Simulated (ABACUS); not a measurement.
Runs of ABACUS 3.10.1 on Ta2C. The structure is trigonal, space group P-3m1 (No. 164). Conventional cell: a = 3.106 Å, b = 3.106 Å, c = 4.946 Å, α = 90.00°, β = 90.00°, γ = 120.00°. Ta (site symmetry 3m) is surrounded by 3 C at 2.18 Å. C (site symmetry -3m) is surrounded by 6 Ta at 2.18 Å. 

```tsv
task	potentials or basis	cell	gap on the mesh (eV)	pressure (GPa)	V0 of scaled cells (Å³/atom)	B0 (GPa)	largest force (eV/Å)
single point	PseudoDojo NC SR 0.4.1 PBE standard, DZP LCAO (the cutoffs set its grid)	atoms moved at random, drawn with an rms of 0.05 Å	none	4.1	-	-	0.56
single point	PseudoDojo NC SR 0.4.1 PBE standard, TZDP LCAO (the cutoffs set its grid)	as given	none	4.1	-	-	0.26
equation of state	PseudoDojo NC SR 0.4.1 PBE standard, TZDP LCAO (the cutoffs set its grid)	as given	-	-	13.98	(a)	-
equation of state	PseudoDojo NC SR 0.4.1 PBE standard, DZP LCAO (the cutoffs set its grid)	as given	-	-	14.00	272	-
single point	PseudoDojo NC SR 0.4.1 PBE standard, DZP LCAO (the cutoffs set its grid)	as given	none	4.5	-	-	(b)
```

Alike in all rows: level PBE; no spin polarisation; k mesh 10 × 10 × 6; cutoff (eV) 1361; smearing fermi-dirac 0.05 eV.

Problem. Fill in the values left out.

Solution. (a) 273; (b) 0.33.

Caveats: the atomic orbitals were generated for these runs and aren't a published set; the basis of atomic orbitals isn't converged, which shifts pressures, moduli and gaps; the cell was scaled at fixed shape and fractional positions, which overstates the stiffness of a crystal with free parameters, most of all of layers and chains (some runs).

A k mesh can miss the band edges, and the runs leave out spin-orbit coupling on Ta.

A gap of «none» marks a metal or a gap under the smearing width.

Wall times with 3 atoms in the input: PBE single point (3 runs), 5.5 to 12 s each; PBE equation of state (2 runs), 39 to 73 s each. They ran on 4 MPI ranks of Intel Xeon Platinum 8581C (Emerald Rapids). Launch command: `OMP_NUM_THREADS=1 mpirun -np 4 abacus > log`. This isn't a like-for-like benchmark. The hosts were shared with other jobs.
